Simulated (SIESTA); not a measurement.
HgS under changes of volume

One of the cells (25.047 Å³/atom); the others are scaled copies at fixed shape and fractional positions:

```
CELL_PARAMETERS angstrom
0.00000 2.92585 2.92585
2.92585 0.00000 2.92585
2.92585 2.92585 0.00000
ATOMIC_POSITIONS crystal
Hg 0.00000 0.00000 0.00000
S 0.75000 0.75000 0.75000
```

Measurements of this composition are mostly on another form, of space group No. 152.

```yaml
Program: SIESTA 5.4.2
Functional: PW91
Potentials_or_basis: PseudoDojo 0.4 standard (PBE files)
Basis: DZP (energy shift 0.002 Ry)
Grid_cutoff: 800 Ry
Energy_shift: 0.002 Ry
k_mesh: 8 × 8 × 8
Occupations: fermi-dirac, width 0.05 eV
Spin: no spin polarisation
```

```tsv
volume (Å³/atom)	energy over the lowest point (meV/atom)	pressure (GPa)
23.544	108.70	11.1
24.045	77.26	9.0
24.546	51.97	7.2
25.047	32.04	5.6
25.548	?	?
26.049	6.55	2.7
26.550	0.00	1.5
```

Question: What does the run at 25.548 Å³/atom give?

Answer: Energy over the lowest point 17.09 meV/atom; pressure 4.1 GPa.

Worked out: A Birch-Murnaghan fit of order 3 (a polynomial in V^(-2/3)) to the other rows has its minimum at 27.25 Å³/atom, just outside them, with B0 = V·E''(V) = 54 GPa and B' = 4.6. It gives 17.09 meV/atom at 25.548 Å³/atom, against the run's 17.09, and -dE/dV = 4.1 GPa, against 4.1.

Energies are extrapolated to zero smearing.

Caveats: semicore shells carry a single zeta, which can move pressures by several GPa and volumes by a few percent; the potentials were made for another functional, which shifts forces and pressure; the basis of atomic orbitals isn't converged, which shifts pressures, moduli and gaps.

Run times: 7 timed runs behind this (PW91 single point; inputs of 2 atoms) took 49 to 57 s of wall time each (median 52 s), on one thread of Intel Xeon at 2.5 GHz (Skylake/Cascade Lake). Launch command of the longest: `siesta HgS.fdf > HgS.out 2>&1`. The hosts were shared, so the times are rough.
